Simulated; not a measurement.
The system is EuMg2Bi2.

```
Bi Eu Mg
1.0
     4.77160    0.00000    0.00000
    -2.38580    4.13233    0.00000
     0.00000    0.00000    7.83650
Bi Eu Mg
2 1 2
Cartesian
  0.0000 2.7549 5.8780
  2.3858 1.3774 1.9585
  0.0000 0.0000 0.0000
  0.0000 2.7549 2.9183
  2.3858 1.3774 4.9182
```

```yaml
Program: an electronic-structure code
Task: relaxation of cell and atoms
Functional: PBEsol
Dispersion: D4
Potentials_or_basis: built-in PAW
Cutoff: "420 eV (not typed: the program's choice for these potentials)"
k_mesh: 7 × 7 × 4
Occupations: fermi-dirac, width 0.05 eV
Spin: collinear spin, ferromagnetic start
Starting_moments: "[0.0, 0.0, 7.0, 0.0, 0.0] μB"
```

At the start: volume 30.90 Å³/atom.

Task: Where does the relaxation end?

Result: It ends after 5 steps and the volume is 29.54 Å³/atom (-4.4 %); space group P-3m1 (No. 164, to 0.05 Å); moment 7.00 μB per cell.

The path:
| step | energy change (eV) | largest force (eV/Å) | volume (Å³) |
| --- | --- | --- | --- |
| 1 | 0.0000 | 0.2193 | 154.52 |
| 2 | -0.0468 | 0.1286 | 147.71 |
| 3 | -0.0514 | 0.0163 | 147.49 |
| 4 | -0.0516 | 0.0018 | 147.69 |
| 5 | -0.0501 | 0.0019 | 147.69 |

Final structure:
```
Bi Eu Mg
1.0
     4.74094    0.00000    0.00000
    -2.37047    4.10577    0.00000
     0.00000    0.00000    7.58734
Bi Eu Mg
2 1 2
Cartesian
  0.0000 2.7372 5.7540
  2.3705 1.3686 1.8334
  0.0000 0.0000 0.0000
  0.0000 2.7372 2.8017
  2.3705 1.3686 4.7856
```

Caveat: the plane-wave basis is chosen anew once the cell has moved, so the energies of steps on either side of that aren't comparable; without U or exact exchange the f levels are misplaced, which can close gaps and shift moments and volumes; the PAW data sets come from PBE, with cores solved anew for the run's functional, which leaves a small shift of forces and pressure.

Time and hardware: the PBEsol+D4 cell relaxation behind this (5 atoms in its input) took 49 s on 2 threads of Intel Xeon Platinum 8488C (Sapphire Rapids), with a peak memory of 0.71 GiB. Launch command: `dft run input.yaml --threads 2 --pin off --max-ram 5632MiB --backend cpu --events-out ev --progress --plain --runs-dir out`. The host was shared, and the program was a development build.
